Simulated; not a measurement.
# Ti3AlC2: properties at the relaxed cell

An exercise on one series of results from a longer session: the logs are not shown, and one member is left open.

The COD entry's cell or inner coordinates are ideal or old and differ from later refinements, so a difference from it is no clean test against experiment.

Method: DFT r2SCAN, scalar-relativistic, plane waves, PAW.

2 further runs of the same task are left out: 2 set aside as unsound or not needed. Runs told in other sessions of the task aren't counted.

## The system as given

Symmetry: P6_3/mmc, No. 194, hexagonal system. Conventional cell: a = 3.069 Å, b = 3.069 Å, c = 18.632 Å, α = 90.00°, β = 90.00°, γ = 120.00°. Around Ti (site symmetry -3m) lie 6 C at 2.19 Å. Around Ti (site symmetry 3m) lie 3 C at 2.07 Å. Around Al (site symmetry -6m2) lie 6 Ti at 2.90 Å and 6 Al at 3.07 Å. Around C (site symmetry 3m) lie 6 Ti at 2.07 to 2.19 Å.

Structure file:

```xyz
12
Lattice="3.0691 0.0000 0.0000 -1.5345 2.6579 0.0000 0.0000 0.0000 18.6317" Properties=species:S:1:pos:R:3 pbc="T T T"
Ti    0.0000    0.0000    0.0000
Ti    0.0000    0.0000    9.3158
Ti    0.0000    1.7719    2.3680
Ti    1.5345    0.8860   11.6839
Ti    0.0000    1.7719    6.9478
Ti    1.5345    0.8860   16.2637
Al    0.0000    0.0000    4.6579
Al    0.0000    0.0000   13.9738
C     0.0000    1.7719   10.6093
C     1.5345    0.8860    1.2935
C     0.0000    1.7719   17.3382
C     1.5345    0.8860    8.0224
```

It is the result of an earlier relaxation at this level (volume 12.67 Å³/atom; gap on the mesh: none (metal)).

Set-up of the first run:

Contents of input.yaml:

```yaml
crystal:
  lattice:
    - [3.038068261, 0.0, 0.0]
    - [-1.5190341305, 2.6310442925, 0.0]
    - [0.0, 0.0, 18.4434770077]
  atoms:
    - { symbol: Ti, position: [0.0, 0.0, 0.0] }
    - { symbol: Ti, position: [0.0, 0.0, 0.5] }
    - { symbol: Ti, position: [0.3333333333, 0.6666666667, 0.1270963014] }
    - { symbol: Ti, position: [0.6666666667, 0.3333333333, 0.6270963014] }
    - { symbol: Ti, position: [0.3333333333, 0.6666666667, 0.3729036986] }
    - { symbol: Ti, position: [0.6666666667, 0.3333333333, 0.8729036986] }
    - { symbol: Al, position: [0.0, 0.0, 0.25] }
    - { symbol: Al, position: [0.0, 0.0, 0.75] }
    - { symbol: C, position: [0.3333333333, 0.6666666667, 0.5694243623] }
    - { symbol: C, position: [0.6666666667, 0.3333333333, 0.0694243623] }
    - { symbol: C, position: [0.3333333333, 0.6666666667, 0.9305756377] }
    - { symbol: C, position: [0.6666666667, 0.3333333333, 0.4305756377] }
basis:
  ecutwfc: 500
kpoints:
  mp_grid: { grid: [12, 12, 2] }
hamiltonian:
  xc: r2scan
scf:
  occupations: { method: gaussian, width: 0.1 }
output:
  forces: true
  stress: true
  eigenvalues: true
relax:
  adjacent_minimum: "off"
  f_tol: 0.01
  max_steps: 30
  cell: { stress_tol: 0.1, fix: [volume] }
```

The run is started by

```console
dft run input.yaml --threads 4 --pin off --max-ram 10240MiB --backend cpu --events-out ev --progress --plain --runs-dir out
```

Steps of the session up to this table: Point at V/V0 = 0.97; Point at V/V0 = 1.03; Volume × 0.94; The cell scaled to 1.06 of its volume; Point at V/V0 = 0.91; Volume × 1.10; Point at V/V0 = 0.88.

One table of the session follows, with a row left open; its other results are not shown here.

It belongs to the step «Energy against volume». 

| volume (Å³/atom) | energy above the lowest point (meV/atom) | pressure (GPa) |
| --- | --- | --- |
| 11.145 | 119.2 | 28.07 |
| 11.525 | ? | ? |
| 11.905 | 26.6 | 11.84 |
| 12.285 | 6.3 | 5.44 |
| 12.665 | 0.0 | 0.00 |
| 13.045 | 5.7 | -4.63 |
| 13.425 | 21.5 | -8.54 |
| 13.932 | 55.6 | -12.77 |

Estimate the missing values for volume (Å³/atom) = 11.525.

Worked estimate for «energy above the lowest point (meV/atom)». A straight line through the neighbours (11.145, 119.2) and (11.905, 26.6) gives 119.2 + (26.6 − 119.2) × (11.525 − 11.145) / (11.905 − 11.145) = 72.9; a parabola fitted to 3 rows on both sides gives 64.2.

As computed: energy above the lowest point (meV/atom): 63.3; pressure (GPa): 19.33. In «energy above the lowest point (meV/atom)» the line misses by +9.6 and the parabola by +0.9.
